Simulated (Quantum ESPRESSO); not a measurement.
This Quantum ESPRESSO 7.5 run on SiO2 needs a look.

pw.in

```
&CONTROL
  calculation = 'relax'
  prefix = 'pwscf'
  outdir = './tmp'
  pseudo_dir = './pseudo'
  tprnfor = .true.
  tstress = .true.
  disk_io = 'low'
  nstep = 40
  forc_conv_thr = 0.0001
  etot_conv_thr = 1d-05
/
&SYSTEM
  ibrav = 0
  nat = 9
  ntyp = 2
  ecutwfc = 88
  nbnd = 33
  occupations = 'fixed'
  vdw_corr = 'grimme-d3'
  dftd3_version = 4
  dftd3_threebody = .false.
/
&ELECTRONS
  conv_thr = 1.8d-09
  electron_maxstep = 60
  mixing_beta = 0.5
/
&IONS
  ion_dynamics = 'bfgs'
/
ATOMIC_SPECIES
Si    28.0850 Si_ONCV_PBE-1.2.upf
O     15.9990 O_ONCV_PBE-1.2.upf
CELL_PARAMETERS angstrom
   4.9395410076    0.0000000000    0.0000000000
  -2.4697705038    4.2564855678    0.0000000000
   0.0000000000    0.0000000000    5.4313011400
ATOMIC_POSITIONS crystal
Si     0.4689114100    0.0000000000    0.3333333333
Si     0.0000000000    0.4689114100    0.6666666667
Si     0.5310885900    0.5310885900    0.0000000000
O      0.8558288200    0.5866057100    0.8817756867
O      0.7307768900    0.1441711800    0.5484423533
O      0.4133942900    0.2692231100    0.2151090200
O      0.1441711800    0.7307768900    0.4515576467
O      0.5866057100    0.8558288200    0.1182243133
O      0.2692231100    0.4133942900    0.7848909800
K_POINTS automatic
2 2 2 0 0 0
```

Potentials or basis: SG15 PBE 1.2.

Run with:

```bash
$ OMP_NUM_THREADS=1 pw.x -in pw.in > pw.out
```

pw.out:

```text
This program is part of the open-source Quantum ESPRESSO suite
     for quantum simulation of materials; please cite
         "P. Giannozzi et al., J. Phys.:Condens. Matter 21 395502 (2009);
         "P. Giannozzi et al., J. Phys.:Condens. Matter 29 465901 (2017);
         "P. Giannozzi et al., J. Chem. Phys. 152 154105 (2020);
     in publications or presentations arising from this work. More details at

     Message from routine setup:
     using ibrav=0 with symmetry is DISCOURAGED, use correct ibrav instead

     G-vector sticks info
     --------------------
     sticks:   dense  smooth     PW     G-vecs:    dense   smooth      PW
     Sum        2103    2103    583                85935    85935   12539

     Using Slab Decomposition

     bravais-lattice index     =            0
     lattice parameter (alat)  =       9.3344  a.u.
     unit-cell volume          =     770.6164 (a.u.)^3
     number of atoms/cell      =            9
     number of atomic types    =            2
     number of electrons       =        48.00
     number of Kohn-Sham states=           33
     kinetic-energy cutoff     =      88.0000  Ry
[... 112 lines left out ...]
     ethr =  1.00E-02,  avg # of iterations = 11.5
[... 151 lines left out ...]
          total   stress  (Ry/bohr**3)                   (kbar)     P=       36.81
   0.00020347   0.00000000   0.00000000           29.93        0.00        0.00
   0.00000000   0.00028743  -0.00000654            0.00       42.28       -0.96
   0.00000000  -0.00000654   0.00025972            0.00       -0.96       38.21

     BFGS Geometry Optimization
     Energy error            =      1.0E-03 Ry
     Gradient error          =      1.1E-02 Ry/Bohr

     number of scf cycles    =   1
     number of bfgs steps    =   0
[... 647 lines left out ...]
     iteration #  1     ecut=    88.00 Ry     beta= 0.50
     Davidson diagonalization with overlap
     ethr =  1.00E-06,  avg # of iterations =  4.0

     Threshold (ethr) on eigenvalues was too large:
     Diagonalizing with lowered threshold

     Davidson diagonalization with overlap
     ethr =  6.58E-08,  avg # of iterations =  1.3

     total energy              =    -216.38652703 Ry
     estimated scf accuracy    <       0.00003323 Ry
[... 147 lines left out ...]
     iteration #  1     ecut=    88.00 Ry     beta= 0.50
     Davidson diagonalization with overlap
     ethr =  1.00E-06,  avg # of iterations =  4.0

     Threshold (ethr) on eigenvalues was too large:
     Diagonalizing with lowered threshold

     Davidson diagonalization with overlap
     ethr =  7.66E-08,  avg # of iterations =  1.3

     total energy              =    -216.38661402 Ry
     estimated scf accuracy    <       0.00003880 Ry
[... 5 lines left out ...]
     total energy              =    -216.38661656 Ry
     estimated scf accuracy    <       0.00000435 Ry

     iteration #  3     ecut=    88.00 Ry     beta= 0.50
     Davidson diagonalization with overlap
```

Q: What happened, and what is wrong with the input?

A: The run was cut off at its time limit. The input holds a flaw that was put in on purpose: missing k-point card.

The Quantum ESPRESSO run behind this (9 atoms in its input) was stopped at its time limit after 3.3 min of wall time on one thread of Arm Neoverse V1. The host was shared with other jobs.
